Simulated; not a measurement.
# GeS2 under strain — quadrupolar parameters

The cell is a COD entry, relaxed with PBE at fixed cell and then changed (z compressed by 1 %, ions relaxed).

```yaml
crystal:
  lattice:
    - [0.00000, 11.17000, 3.39570]
    - [5.83000, 0.00000, 3.39570]
    - [5.83000, 11.17000, 0.00000]
  atoms:
    - { symbol: Ge, position: [0.00655, 0.00655, 0.99345] }
    - { symbol: Ge, position: [0.25655, 0.25655, 0.24345] }
    - { symbol: Ge, position: [0.00384, 0.97050, 0.27419] }
    - { symbol: Ge, position: [0.97050, 0.00384, 0.75147] }
    - { symbol: Ge, position: [0.49853, 0.97581, 0.27950] }
    - { symbol: Ge, position: [0.97581, 0.49853, 0.24616] }
    - { symbol: S, position: [0.23710, 0.18080, 0.91366] }
    - { symbol: S, position: [0.18080, 0.23710, 0.66844] }
    - { symbol: S, position: [0.58156, 0.33634, 0.06920] }
    - { symbol: S, position: [0.33634, 0.58156, 0.01290] }
    - { symbol: S, position: [0.66072, 0.02432, 0.30227] }
    - { symbol: S, position: [0.02432, 0.66072, 0.01269] }
    - { symbol: S, position: [0.23731, 0.94773, 0.22568] }
    - { symbol: S, position: [0.94773, 0.23731, 0.58928] }
    - { symbol: S, position: [0.75054, 0.60963, 0.50556] }
    - { symbol: S, position: [0.60963, 0.75054, 0.13427] }
    - { symbol: S, position: [0.11573, 0.74444, 0.64037] }
    - { symbol: S, position: [0.74444, 0.11573, 0.49946] }
```

Atoms are numbered from 1 in the order listed; like atoms form one site, named after its first atom.

Level of theory: DFT, PBE, plane waves and PAW, scalar-relativistic, 420 eV cutoff, Γ-centred 6×6×6 k-points, Fermi–Dirac smearing 0.02 eV.

C_Q = eQV_zz/h, which is 24.18 MHz for Q = 1 b and V_zz = 10²¹ V/m²; η = (V_xx − V_yy)/V_zz.

73Ge: I = 9/2, Q = -196.0 mb; ³³S: I = 3/2, Q = -69.40 mb. Q values from Pyykkö, Mol. Phys. 116, 1328 (2018).

Task: What field gradients does the calculation give at each kind of site?

Result: 

```tsv
site	atoms (order as listed)	first shell	V_zz (10²¹ V/m²)	η	C_Q (MHz)
Ge1	1, 2	4 S at 2.24 Å	-2.34	0.08	11.1
Ge3	3, 4, 5, 6	4 S at 2.23–2.25 Å	-1.55	0.22	7.35
S7	7, 8, 9, 10	2 Ge at 2.24–2.25 Å, angle 99°	-18.91	0.40	31.7
S11	11, 12, 13, 14	2 Ge at 2.23–2.24 Å, angle 100°	-20.2	0.42	33.9
S15	15, 16, 17, 18	2 Ge at 2.23 Å, angle 101°	-19.22	0.36	32.3
```

At S7, S11 and S15 V_zz stands upright on the plane of its two bonds (within 4°) in each case.

The database positions were far from equilibrium, so the relaxed structure may not be the compound's real one.

The relaxation (4 steps) took 1.9 min of wall time (7.1 min of CPU time) and 2.6 GiB at its peak, on 4 threads of Intel Xeon Platinum 8488C (Sapphire Rapids) (x86_64; 16 cores open to the job, memory cap 8.0 GiB, no GPU), a shared host with a load of 0.3 a core.
